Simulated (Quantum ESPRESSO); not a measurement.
**TaN: band structure with PBE**

The system is TaN.

```xyz
4
Lattice="3.0500 0.0000 0.0000 -1.5250 2.6414 0.0000 0.0000 0.0000 4.9400" Properties=species:S:1:pos:R:3 pbc="T T T"
Ta    0.0000    1.7609    0.0000
Ta    1.5250    0.8805    2.4700
N     0.0000    1.7609    1.9019
N     1.5250    0.8805    4.3719
```

```
Program             : Quantum ESPRESSO 7.5
Task                : band structure
Functional          : PBE
Potentials or basis : PseudoDojo 0.4.1 SR PBE standard
Cutoff              : 1143 eV
Density cutoff      : 4572 eV
k mesh              : 10 × 10 × 6
Occupations         : fermi-dirac, width 0.05 eV
Spin                : no spin polarisation
Mixing beta         : 0.5
Most SCF iterations : 120
SCF threshold       : 8e-10 Ry
```

The pressure is 135.3 GPa and the largest force is 2.365 eV/Å. The band gap on the k mesh is none (metal or under the smearing width).

Forces in eV/Å, atoms in the order of the input:
```
Ta   0.000  0.000  2.365
Ta   0.000  0.000  2.365
N    0.000  0.000 -2.365
N    0.000  0.000 -2.365
```

Stress tensor (GPa, compression positive):
```
143.59   0.00   0.00
  0.00 143.59   0.00
  0.00   0.00 118.81
```

Levels at the corners of the path, in eV from the Fermi level:
| point | band 14 | band 15 | band 16 | band 17 | band 18 | band 19 | band 20 | band 21 | band 22 | band 23 |
| --- | --- | --- | --- | --- | --- | --- | --- | --- | --- | --- |
| Γ | -7.91 | -7.91 | -7.59 | -0.81 | -0.81 | -0.42 | 2.10 | 2.68 | 2.68 | 4.48 |
| M | -6.42 | -6.22 | -5.28 | -2.45 | -1.05 | 0.39 | 1.42 | 2.00 | 3.77 | 4.31 |
| K | -6.66 | -6.66 | -6.24 | -2.58 | -1.65 | -1.65 | -0.93 | 2.00 | 3.70 | 7.21 |
| Γ | -7.91 | -7.91 | -7.59 | -0.81 | -0.81 | -0.42 | 2.10 | 2.68 | 2.68 | 4.48 |
| A | -8.49 | -8.49 | -8.49 | 1.22 | 1.22 | 1.22 | 1.22 | 1.78 | 1.78 | 6.62 |
| L | -6.56 | -6.55 | -6.55 | -0.49 | -0.49 | 2.12 | 2.12 | 2.27 | 2.27 | 4.94 |
| H | -7.68 | -6.21 | -6.21 | -2.01 | -2.01 | 1.95 | 1.95 | 2.97 | 2.97 | 4.45 |
| A | -8.49 | -8.49 | -8.49 | 1.22 | 1.22 | 1.22 | 1.22 | 1.78 | 1.78 | 6.62 |
| L | -6.56 | -6.55 | -6.55 | -0.49 | -0.49 | 2.12 | 2.12 | 2.27 | 2.27 | 4.94 |
| M | -6.42 | -6.22 | -5.28 | -2.45 | -1.05 | 0.39 | 1.42 | 2.00 | 3.77 | 4.31 |
| K | -6.66 | -6.66 | -6.24 | -2.58 | -1.65 | -1.65 | -0.93 | 2.00 | 3.70 | 7.21 |
| H | -7.68 | -6.21 | -6.21 | -2.01 | -2.01 | 1.95 | 1.95 | 2.97 | 2.97 | 4.45 |

Wall time 3 min on 1 thread of Arm Neoverse V1, with other jobs on the host, peak memory 0.15 GiB.

Caveat: the pressure on the cell as given is tens of GPa; spin-orbit coupling is left out, which moves the levels of the heavy elements; forces of over 1 eV/Å show positions far from the minimum, so gaps and moduli don't describe the material at rest.
